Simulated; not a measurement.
# A point defect in RbCl: Cl on a Rb site, part 2 of 4

What does a Cl on a Rb site cost in RbCl, and how do its neighbours move? It is set in a cell of 32 host atoms, in the charges +2, +1, 0.

DFT PBEsol, scalar-relativistic, plane waves, PAW. Earlier steps stand in the parts before.

### Step 4. The log goes on: Cl on a Rb site (a), charge +0, atoms relaxed at the host's cell

The log, continued:

```text
SCF iter  10: F=—  HF=-66344.638843 eV  |F-HF|=—  |Δ(HF+E_count)|=   6.51e-5  Δρ=8.31e-5  dr2=1.36e-4  ethr=1.54e-7  ⟨swp⟩=2.0  Hψ=367  notcnv=0  defer=51
SCF iter  11: F=—  HF=-66344.638865 eV  |F-HF|=—  |Δ(HF+E_count)|=   2.25e-5  Δρ=3.14e-5  dr2=1.77e-5  ethr=5.37e-8  ⟨swp⟩=2.0  Hψ=473  notcnv=0  defer=51
SCF iter  12: F=—  HF=-66344.639938 eV  |F-HF|=—  |Δ(HF+E_count)|=   1.07e-3  Δρ=1.28e-5  dr2=2.69e-6  ethr=6.96e-9  ⟨swp⟩=2.0  Hψ=523  notcnv=0  defer=51
SCF iter  13: F=—  HF=-66344.639938 eV  |F-HF|=—  |Δ(HF+E_count)|=   1.76e-7  Δρ=5.71e-6  dr2=5.67e-7  ethr=1.06e-9  ⟨swp⟩=2.0  Hψ=469  notcnv=0  defer=51
SCF iter  14: F=-66344.639938 eV  HF=-66344.639938 eV  |F-HF|=2.96e-8  |Δ(HF+E_count)|=   1.95e-8  Δρ=1.94e-6  dr2=7.82e-8  ethr=3.94e-11  ⟨swp⟩=15.0  Hψ=2552  notcnv=0
SCF 3 converged in 14 iterations: F = -66344.639938 eV  dr2 = 7.82e-8
relax step   3: F+E_penalty+E_count = -66344.63993801 eV  Δ(F+E_penalty+E_count) = -4.215e-3 eV  max|allowed force component| = 1.085e-2 eV/Å  Δτ_max = 0.0241 Å  (14 SCF iters, accepted)
SCF converged after 14 iterations
Free energy (F): -66344.639938 eV
Harris-Foulkes:  -66344.639938 eV  (|F-HF|=2.96e-8)
Internal energy: -66344.632225 eV  (E = F + TS)
E sigma→0 (E₀):  -66344.636081 eV
Entropy (-TS):   -0.007713 eV (-0.241 meV/atom)
Fermi energy:    1.256622 eV
--- Per-component energies (eV) ---
  E_band       = -1658.880831
  E_kinetic    = 5631.420304
  E_local      = -12617.523019  (includes V_loc(G=0)·N_el)
  E_nonlocal   = 3111.861162
  E_hartree    = 3427.230349
  E_xc         = -3745.627910
  E_vxc        = -4113.736117  (∫ρ·V_xc dr)
  E_paw        = -49448.867542  (= ΣΔE_a)
  E_vpaw       = -525.358023  (= ΣTr[D̂ρ^β])
  E_aug_tail   = 0.001581  (compensation charges beyond the density's cutoff)
  E_ewald      = -12706.315557
  E_core_change = 3.188407  (= ΣΔE_core)
  E_smearing   = -0.007713  (= −TS)
  E_closure    = -0.000000  (closes the sum)
  Σ components = -66344.639938   (vs F -66344.639938, Δ=0.00e0)
--- Forces (eV/Å), atoms counted from 1 ---
  atom   1  Cl    -0.00000000     0.00000000     0.00000000
  atom   2  Rb     0.00000000    -0.00317124     0.00317124
  atom   3  Rb    -0.00000000    -0.00000000    -0.00000000
  atom   4  Rb    -0.00317124     0.00317124     0.00000000
  atom   5  Rb    -0.00000000     0.00317124    -0.00317124
  atom   6  Rb    -0.00317124    -0.00000000     0.00317124
  atom   7  Rb     0.00317124     0.00317124    -0.00000000
  atom   8  Rb     0.00000000     0.00000000    -0.00000000
  atom   9  Rb     0.00317124     0.00000000     0.00317124
  atom  10  Rb     0.00000000    -0.00317124    -0.00317124
  atom  11  Rb    -0.00000000     0.00000000     0.00000000
  atom  12  Rb     0.00317124    -0.00317124    -0.00000000
  atom  13  Rb    -0.00000000     0.00317124     0.00317124
  atom  14  Rb    -0.00317124    -0.00000000    -0.00317124
  atom  15  Rb    -0.00317124    -0.00317124     0.00000000
  atom  16  Rb     0.00317124     0.00000000    -0.00317124
  atom  17  Cl    -0.01084798     0.00000000     0.00000000
  atom  18  Cl    -0.00000000     0.00000000     0.00000000
  atom  19  Cl     0.01084798    -0.00000000    -0.00000000
  atom  20  Cl    -0.00000000    -0.00000000    -0.00000000
  atom  21  Cl    -0.00000000    -0.00000000     0.00000000
  atom  22  Cl     0.00000000     0.00000000     0.00000000
  atom  23  Cl     0.00000000     0.01084798    -0.00000000
  atom  24  Cl    -0.00000000     0.00000000    -0.00000000
  atom  25  Cl     0.00000000    -0.00000000     0.01084798
  atom  26  Cl    -0.00000000     0.00000000     0.00000000
  atom  27  Cl     0.00000000    -0.00000000    -0.00000000
  atom  28  Cl    -0.00000000    -0.01084798     0.00000000
  atom  29  Cl    -0.00000000     0.00000000     0.00000000
  atom  30  Cl     0.00000000    -0.00000000    -0.00000000
  atom  31  Cl     0.00000000    -0.00000000     0.00000000
  atom  32  Cl    -0.00000000     0.00000000    -0.01084798
  max |Σ_I F_I| component: 1.56e-17 eV/Å
--- Band table (eV) ---
  k-point 0: bands = ["-22.9795", "-22.9795", "-22.9795", "-22.9318", "-22.9306", "-22.9306", "-22.9306", "-22.9230", "-22.9230", "-22.9230", "-22.9224", "-22.9224", "-22.9224", "-22.9224", "-22.9224", "-11.8111", "-11.3652", "-11.3652", "-11.3496", "-11.3496", "-11.3496", "-11.2573", "-11.1070", "-11.1070", "-11.1070", "-11.1020", "-11.0842", "-11.0842", "-11.0842", "-11.0761", "-11.0761", "-11.0761", "-7.1827", "-7.1651", "-7.1651", "-7.1567", "-7.1567", "-7.1567", "-7.1537", "-7.1537", "-7.1537", "-7.1246", "-7.1246", "-7.1246", "-7.0926", "-7.0926", "-7.0797", "-7.0797", "-7.0797", "-7.0674", "-7.0672", "-7.0672", "-7.0672", "-7.0623", "-7.0619", "-7.0619", "-7.0619", "-7.0556", "-7.0556", "-7.0556", "-7.0453", "-7.0453", "-7.0453", "-7.0391", "-7.0391", "-7.0135", "-7.0135", "-7.0134", "-7.0134", "-7.0134", "-7.0101", "-7.0101", "-7.0101", "-6.9915", "-6.9915", "-6.9915", "-6.9890", "-0.4897", "-0.4897", "-0.4897", "0.2294", "0.2294", "0.2294", "0.2590", "0.2590", "0.2590", "0.2796", "0.2796", "0.2796", "0.3372", "0.3372", "0.3588", "0.4137", "0.4350", "0.4350", "0.4350", "0.4492", "0.4492", "0.4492", "0.5374", "0.5374", "0.5472", "0.5472", "0.5472", "0.5621", "0.5621", "0.5621", "0.5983", "0.6297", "0.6297", "0.6297", "0.6334", "0.6334", "0.6334", "0.6563", "0.6563", "0.6632", "0.6632", "0.6632", "0.6831", "0.7115", "0.7115", "0.7115", "0.7169", "0.7169", "1.1382", "1.1382", "1.1382", "7.1224", "7.1224", "7.1224", "7.3587", "7.8576", "7.8576", "7.8828", "7.8828", "7.8828", "7.9199", "7.9199", "7.9199", "7.9354", "8.1163", "8.1163", "8.1163", "8.6245", "8.6420", "8.6420", "8.6420", "8.7648", "8.7648", "8.7648", "8.8283", "8.8283", "8.8283", "8.8334", "8.8334", "9.0476", "9.0476", "9.0476"]
  k-point 1: bands = ["-22.9802", "-22.9792", "-22.9789", "-22.9341", "-22.9296", "-22.9296", "-22.9259", "-22.9253", "-22.9253", "-22.9253", "-22.9247", "-22.9221", "-22.9214", "-22.9214", "-22.9200", "-11.8090", "-11.3724", "-11.3724", "-11.3610", "-11.3508", "-11.3447", "-11.2442", "-11.1382", "-11.1084", "-11.1084", "-11.0935", "-11.0935", "-11.0907", "-11.0836", "-11.0658", "-11.0568", "-11.0534", "-7.2567", "-7.2567", "-7.1878", "-7.1822", "-7.1822", "-7.1769", "-7.1718", "-7.1421", "-7.1421", "-7.1414", "-7.1369", "-7.1127", "-7.1127", "-7.1022", "-7.1022", "-7.0957", "-7.0957", "-7.0796", "-7.0747", "-7.0707", "-7.0603", "-7.0592", "-7.0592", "-7.0488", "-7.0480", "-7.0415", "-7.0415", "-7.0330", "-7.0269", "-7.0269", "-7.0094", "-7.0090", "-7.0089", "-7.0089", "-7.0047", "-7.0039", "-6.9908", "-6.9908", "-6.9898", "-6.9898", "-6.9898", "-6.9875", "-6.9813", "-6.9791", "-6.9769", "-0.4906", "-0.4045", "-0.4045", "0.0243", "0.0455", "0.0455", "0.0967", "0.2057", "0.2057", "0.2288", "0.2310", "0.2310", "0.2546", "0.2626", "0.3568", "0.4039", "0.4066", "0.4267", "0.4267", "0.4672", "0.4936", "0.4936", "0.5036", "0.5055", "0.5639", "0.5639", "0.5683", "0.5846", "0.5978", "0.5978", "0.6034", "0.6182", "0.6388", "0.6388", "0.6447", "0.6502", "0.6508", "0.6657", "0.6777", "0.6777", "0.7181", "0.7181", "0.7668", "0.7690", "0.7874", "0.7874", "0.8398", "0.8398", "1.1349", "1.2597", "1.2597", "6.3434", "7.2236", "7.4437", "7.4437", "7.5811", "7.6041", "7.6041", "7.8053", "7.9937", "8.0476", "8.1122", "8.1122", "8.3332", "8.4133", "8.4266", "8.4394", "8.4394", "8.4473", "8.5037", "8.5478", "8.5716", "8.5716", "8.6596", "8.6797", "8.6797", "8.7541", "8.8431", "8.8431", "8.8650", "8.9229", "9.3157"]
--- Relaxed structure (3 steps of the walk, 3 accepted, 0 SCFs on fresh bases) ---
  F+E_penalty+E_count = -66344.63993801 eV   max|allowed force component| = 1.085e-2 eV/Å
  atoms:
    - { symbol: Cl, position: [0.5, 0.25, 0.24999999999999997] }
    - { symbol: Rb, position: [0.2517364749851389, 0.24999999999999997, 0.49826352501486104] }
    - { symbol: Rb, position: [0.0, 0.24999999999999994, 0.75] }
    - { symbol: Rb, position: [0.748263525014861, 0.0017364749851389305, 0.24999999999999992] }
    - { symbol: Rb, position: [0.748263525014861, 0.24999999999999992, 0.0017364749851389305] }
    - { symbol: Rb, position: [0.4999999999999999, 0.001736474985138926, 0.498263525014861] }
    - { symbol: Rb, position: [0.25173647498513885, 0.0017364749851389027, 0.7534729499702777] }
    - { symbol: Rb, position: [0.0, 0.75, 0.24999999999999994] }
    - { symbol: Rb, position: [1.0034729499702777, 1.0017364749851387, 1.0017364749851387] }
    - { symbol: Rb, position: [0.748263525014861, 0.7465270500297221, 0.49826352501486104] }
    - { symbol: Rb, position: [0.4999999999999999, 0.75, 0.75] }
    - { symbol: Rb, position: [0.2517364749851389, 0.49826352501486104, 0.24999999999999997] }
    - { symbol: Rb, position: [0.25173647498513885, 0.7534729499702777, 0.0017364749851389027] }
    - { symbol: Rb, position: [-0.003472949970277853, 0.49826352501486104, 0.49826352501486104] }
    - { symbol: Rb, position: [0.748263525014861, 0.498263525014861, 0.7465270500297221] }
    - { symbol: Rb, position: [0.4999999999999999, 0.498263525014861, 0.001736474985138926] }
    - { symbol: Cl, position: [0.7538611682442222, 0.24999999999999994, 0.5038611682442222] }
    - { symbol: Cl, position: [0.49999999999999994, 0.25, 0.75] }
    - { symbol: Cl, position: [0.24613883175577778, 0.24999999999999997, -0.003861168244222188] }
    - { symbol: Cl, position: [0.0, 0.0, 0.49999999999999994] }
    - { symbol: Cl, position: [1.7406131419172166e-19, 0.24999999999999997, 0.24999999999999997] }
    - { symbol: Cl, position: [0.75, 1.9063858220998084e-19, 0.75] }
    - { symbol: Cl, position: [0.49999999999999994, -0.003861168244222196, -0.003861168244222196] }
    - { symbol: Cl, position: [0.24999999999999994, 0.75, 0.49999999999999994] }
    - { symbol: Cl, position: [0.24613883175577778, -0.0038611682442221884, 0.24999999999999997] }
    - { symbol: Cl, position: [1.7406131419172157e-19, 0.75, 0.75] }
    - { symbol: Cl, position: [0.75, 0.75, 1.8234994820085123e-19] }
    - { symbol: Cl, position: [0.49999999999999994, 0.5038611682442221, 0.5038611682442221] }
    - { symbol: Cl, position: [0.49999999999999994, 0.75, 0.24999999999999997] }
    - { symbol: Cl, position: [0.25, 0.49999999999999994, 0.75] }
    - { symbol: Cl, position: [0.0, 0.49999999999999994, 0.0] }
    - { symbol: Cl, position: [0.7538611682442221, 0.5038611682442221, 0.24999999999999997] }
```

Run time: 41 s. Hardware: 4 threads of an Arm CPU, shared host; peak memory 2 GiB.

Step by step:

```tsv
step	energy from step 1 (eV/cell)	largest force component (eV/Å)
1	0.0000	0.0896
2	-0.0265	0.0431
3	-0.0308	0.0108
```

Step 1 is the start.

The largest move, 0.05 Å, is shared by several atoms, Cl23 among them.

The maps below use the cell's axes, with the origin moved to put the defect at the centre.

Density in a lattice plane of the grid's cell (edges 11.33 and 11.33 Å, at 0.496 of the third edge), which holds Cl and Rb.

Ten even steps from '0' (0.00 e/Å³) to '9' (2.09 e/Å³):
```
951000000038841000000049
200000000012100000000012
000000111000000000121000
000003883000000003773000
000039594000000027073000
000039961000000027841000
000012200000000011100000
111000000000110000000000
773000000003773000000003
073000000027183000000037
751000000037741000000037
100000000012100000000012
000000110000000000111000
000003762000000004983000
000038172000000039593000
000047751000000049951000
000012200000000012100000
111000000000111000000000
883000000003773000000004
493000000038083000000039
```
Columns run along the first of these edges and rows up along the second, over one cell in 24 and 20 even steps from the bottom left corner. Atoms in the plane (fractional): Cl at (0.50, 0.50), Rb at (0.25, 0.74), Rb at (0.00, 1.00), Rb at (0.75, 0.25), Cl at (0.75, 0.75), Cl at (0.50, 1.00), Cl at (0.25, 0.24), Cl at (0.00, 0.50).

ELF in the same plane.

Ten even steps from ' ' (0.00) to '@' (0.88):
```
%%@@##          ..##@@@@@@@@%%==          ==@@%%
%%++              --%%@@@@##--    ..----..  **@@
          --####==  ..====..    ::##%%@@##::  ..
        ++@@@@@@@@==          ::%%@@@@@@@@##..  
      ::@@%%  **@@==        ..**@@@@--%%@@##::  
      --@@@@%%@@##            ++@@@@@@@@%%==    
----..  **@@@@**        ....  ..**%%@@##--      
%%@@##::  ....      ..++%%%%**..  ::--..    ::##
@@@@@@##..        ..##@@@@@@@@++          --%%@@
--%%@@##::        ++@@@@--%%@@++        ..##@@%%
%%@@%%==          **@@@@@@@@##::        ..##@@@@
@@##--      ::..  ::##@@%%**..            ::%%@@
==..    ::##%%%%++....::::        ==%%%%==  ..++
      --%%@@@@@@@@++            **@@@@@@@@--    
    ..##@@%%--%%@@**..        ==@@##  ##@@--    
    ::##@@%%%%@@%%--          ==@@%%%%@@**      
      --%%@@@@%%--    ..----....**%%%%==        
##%%==  ::++==..    ::##%%@@##::              --
@@@@@@--          --%%@@@@@@@@##..          ++@@
  ##@@==        ..##@@%%--%%@@##::        --@@##
```
Columns run along the first of these edges and rows up along the second, over one cell in 24 and 20 even steps from the bottom left corner. Atoms in the plane (fractional): Cl at (0.50, 0.50), Rb at (0.25, 0.74), Rb at (0.00, 1.00), Rb at (0.75, 0.25), Cl at (0.75, 0.75), Cl at (0.50, 1.00), Cl at (0.25, 0.24), Cl at (0.00, 0.50).

Both are smooth fields of the valence electrons: close to the nuclei they are not physical.

Outside the cores ELF peaks at 0.88 in the shell around Cl, 0.8 Å from Cl.

### Step 5. Charge state +1


Input file input.yaml:

```yaml
crystal:
  lattice:
    - [-6.540294645, 6.540294645, -6.540294645]
    - [6.540294645, -6.540294645, -6.540294645]
    - [-6.540294645, -6.540294645, 6.540294645]
  atoms:
    - { symbol: Cl, position: [0.5, 0.25, 0.25], spin: 0.143 }
    - { symbol: Rb, position: [0.251736475, 0.25, 0.498263525] }
    - { symbol: Rb, position: [0.0, 0.25, 0.75] }
    - { symbol: Rb, position: [0.748263525, 0.001736475, 0.25] }
    - { symbol: Rb, position: [0.748263525, 0.25, 0.001736475] }
    - { symbol: Rb, position: [0.5, 0.001736475, 0.498263525] }
    - { symbol: Rb, position: [0.251736475, 0.001736475, 0.75347295] }
    - { symbol: Rb, position: [0.0, 0.75, 0.25] }
    - { symbol: Rb, position: [1.00347295, 1.001736475, 1.001736475] }
    - { symbol: Rb, position: [0.748263525, 0.74652705, 0.498263525] }
    - { symbol: Rb, position: [0.5, 0.75, 0.75] }
    - { symbol: Rb, position: [0.251736475, 0.498263525, 0.25] }
    - { symbol: Rb, position: [0.251736475, 0.75347295, 0.001736475] }
    - { symbol: Rb, position: [-0.00347295, 0.498263525, 0.498263525] }
    - { symbol: Rb, position: [0.748263525, 0.498263525, 0.74652705] }
    - { symbol: Rb, position: [0.5, 0.498263525, 0.001736475] }
    - { symbol: Cl, position: [0.7538611682, 0.25, 0.5038611682], spin: 0.143 }
    - { symbol: Cl, position: [0.5, 0.25, 0.75] }
    - { symbol: Cl, position: [0.2461388318, 0.25, -0.0038611682], spin: 0.143 }
    - { symbol: Cl, position: [0.0, 0.0, 0.5] }
    - { symbol: Cl, position: [0.0, 0.25, 0.25] }
    - { symbol: Cl, position: [0.75, 0.0, 0.75] }
    - { symbol: Cl, position: [0.5, -0.0038611682, -0.0038611682], spin: 0.143 }
    - { symbol: Cl, position: [0.25, 0.75, 0.5] }
    - { symbol: Cl, position: [0.2461388318, -0.0038611682, 0.25], spin: 0.143 }
    - { symbol: Cl, position: [0.0, 0.75, 0.75] }
    - { symbol: Cl, position: [0.75, 0.75, 0.0] }
    - { symbol: Cl, position: [0.5, 0.5038611682, 0.5038611682], spin: 0.143 }
    - { symbol: Cl, position: [0.5, 0.75, 0.25] }
    - { symbol: Cl, position: [0.25, 0.5, 0.75] }
    - { symbol: Cl, position: [0.0, 0.5, 0.0] }
    - { symbol: Cl, position: [0.7538611682, 0.5038611682, 0.25], spin: 0.143 }
  host:
    lattice:
      - [0.0, 3.2701473225, 3.2701473225]
      - [3.2701473225, 0.0, 3.2701473225]
      - [3.2701473225, 3.2701473225, 0.0]
    atoms:
      - { symbol: Rb, position: [0.0, 0.0, 0.0] }
      - { symbol: Cl, position: [0.5, 0.5, 0.5] }
total_charge: 1
basis:
  ecutwfc: 420
  xc_grid: 2
kpoints:
  mp_grid: { grid: [2, 2, 2], shift: [0.5, 0.5, 0.5] }
hamiltonian:
  xc: pbesol
scf:
  occupations: { method: gaussian, width: 0.01 }
output:
  forces: true
  stress: false
  eigenvalues: true
  populations: true
  charged_corrections:
    defect_position: [0.5, 0.25, 0.25]
    epsilon: [[5.3665, 0.0, 0.0], [0.0, 5.3665, 0.0], [0.0, 0.0, 5.3665]]
  write_density: true
  write_potential: true
  elf: true
  volumetric_format: npy
magnetization:
  spin_polarized: true
relax:
  adjacent_minimum: "off"
  f_tol: 0.025
  max_steps: 45
```

Command:

```bash
$ dft run input.yaml --threads 4 --pin off --max-ram 6144MiB --backend cpu --events-out ev --progress --plain --runs-dir out
```

The program printed (excerpt; [...] marks lines left out):

```text
Warning: RAYON_NUM_THREADS=4 ignored (pool sized by the plan → 4); use --threads N
[...]
Pseudopotentials: kind: paw
Pseudopotential: Cl, paw, valence charge 7, recommended cutoff 420 eV (normal), Cl.paw
Pseudopotential: Rb, paw, valence charge 9, recommended cutoff 420 eV (normal), Rb.paw
Functional definition: PBEsol
[...]
Crystal: 32 atoms, lattice volume = 1119.056 Å³
[...]
SCF iter  33: F=-66345.917403 eV  HF=-66345.917403 eV  |F-HF|=1.67e-7  |Δ(HF+E_count)|=   1.77e-8  Δρ=2.99e-6 (↑7.56e-7 ↓2.99e-6)  dr2=2.85e-7  dr2_m=2.33e-8  M=3.000 μB ∫|m|=3.099 μB  ethr=2.78e-9  ⟨swp⟩=9.0  Hψ=3992  notcnv=0
[...]
relax step   1: F+E_penalty+E_count = -66345.91740284 eV  Δ(F+E_penalty+E_count) = +0.000e0 eV  max|allowed force component| = 2.694e-1 eV/Å  Δτ_max = 0.0000 Å  (33 SCF iters, dr2 threshold 1.56e-5 eV, accepted)
[...]
Starting moments: Σ|m| = 1.001 μB on 7 of 32 sites; this step starts from the density that it was given
[...]
```

(Part 2 of 4 ends here.)
